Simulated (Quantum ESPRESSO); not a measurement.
# Sn2Pt under changes of volume

One of the cells (22.102 Å³/atom); the others are scaled copies at fixed shape and fractional positions:

```
Pt Sn
1.0
     0.00000    3.21250    3.21250
     3.21250    0.00000    3.21250
     3.21250    3.21250    0.00000
Pt Sn
1 2
Cartesian
  0.0000 0.0000 0.0000
  4.8187 4.8187 4.8187
  1.6062 1.6062 1.6062
```

```yaml
Program: Quantum ESPRESSO 7.5
Functional: PBEsol
Potentials_or_basis: GBRV 1.5 PBEsol
Cutoff: 925 eV
Density_cutoff: 7401 eV
k_mesh: 7 × 7 × 7
Occupations: fermi-dirac, width 0.05 eV
Spin: no spin polarisation
```

```tsv
volume (Å³/atom)	energy over the lowest point (meV/atom)	pressure (GPa)
20.776	47.30	9.8
21.218	23.90	6.6
21.660	8.77	3.8
22.102	1.08	1.3
22.544	0.00	-0.9
22.986	?	?
23.428	14.73	-4.6
```

What does the run at 22.986 Å³/atom give?

Energy over the lowest point 4.78 meV/atom; pressure -2.9 GPa.

Worked out: A Birch-Murnaghan fit of order 3 (a polynomial in V^(-2/3)) to the other rows has its minimum at 22.40 Å³/atom with B0 = V·E''(V) = 112 GPa and B' = 4.9. It gives 4.75 meV/atom at 22.986 Å³/atom, against the run's 4.78, and -dE/dV = -2.7 GPa, against -2.9.

Energies are extrapolated to zero smearing.

Cost: 7 timed runs behind this (PBEsol single point; inputs of 3 atoms) needed 22 to 25 s of wall time each (median 23 s), on 2 MPI ranks of AMD EPYC 9R45 (Zen 5). Launch command: `OMP_NUM_THREADS=1 mpirun -n 2 pw.x -nk 2 -in pw.in > pw.out`. The hosts were shared with other jobs.
